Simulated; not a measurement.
**Convergence test, Ti3Al5**

The calculation used an electronic-structure code, DFT PBE, scalar-relativistic, plane waves, PAW.

```yaml
crystal:
  lattice:
    - [3.85018, 0.02817, 0.00428]
    - [0.02899, 4.08505, 0.02375]
    - [0.00887, 0.04782, 8.09836]
  atoms:
    - { symbol: Ti, position: [0.99334, 0.49783, 0.26981] }
    - { symbol: Ti, position: [0.02326, 0.51511, 0.73152] }
    - { symbol: Ti, position: [0.50265, 0.51441, 0.99393] }
    - { symbol: Al, position: [0.97906, 0.00383, 0.00393] }
    - { symbol: Al, position: [0.99932, 0.00841, 0.50179] }
    - { symbol: Al, position: [0.50528, 0.47879, 0.49376] }
    - { symbol: Al, position: [0.50665, 0.99367, 0.23739] }
    - { symbol: Al, position: [0.49537, 0.97390, 0.75351] }
```

The Γ-centred k-mesh is 8×8×4, the occupation rule is Gaussian smearing, 0.1 eV and the spin treatment is unpolarised. The valence charge of the PAW sets is Ti 12, Al 3.

The atoms stay fixed while the plane-wave cutoff is varied. ΔE is the energy extrapolated to zero smearing, less that of the reference run (600 eV). The cell was strained and its atoms displaced at random, so that forces don't vanish. Pressure is positive in compression and holds a correction for the finite cutoff (Pulay stress).

Times are rough; the reference took 67 s on 2 threads of Intel(R) Xeon(R) Processor @ 2.50GHz (Skylake/Cascade Lake) (shared host), peak memory 0.95 GiB.

**Question.** One run gave ΔE = 0.79 meV/atom and P = 2.00 GPa. Which plane-wave cutoff did it use, of 200, 250, 300, 350, 420?

**Answer.** 420 eV. All runs:

```tsv
cutoff (eV)	ΔE (meV/atom)	P (GPa)	largest change of a force component (eV/Å)	plane waves at Γ	wall time (s)
200	2243	3.66	0.927	831	18
250	445	3.54	0.296	1149	23
300	67.2	2.17	0.026	1503	27
350	8.38	1.98	0.006	1901	29
420	0.79	2.00	0.000	2495	43
600	0.00	1.99	0.000	4255	67
```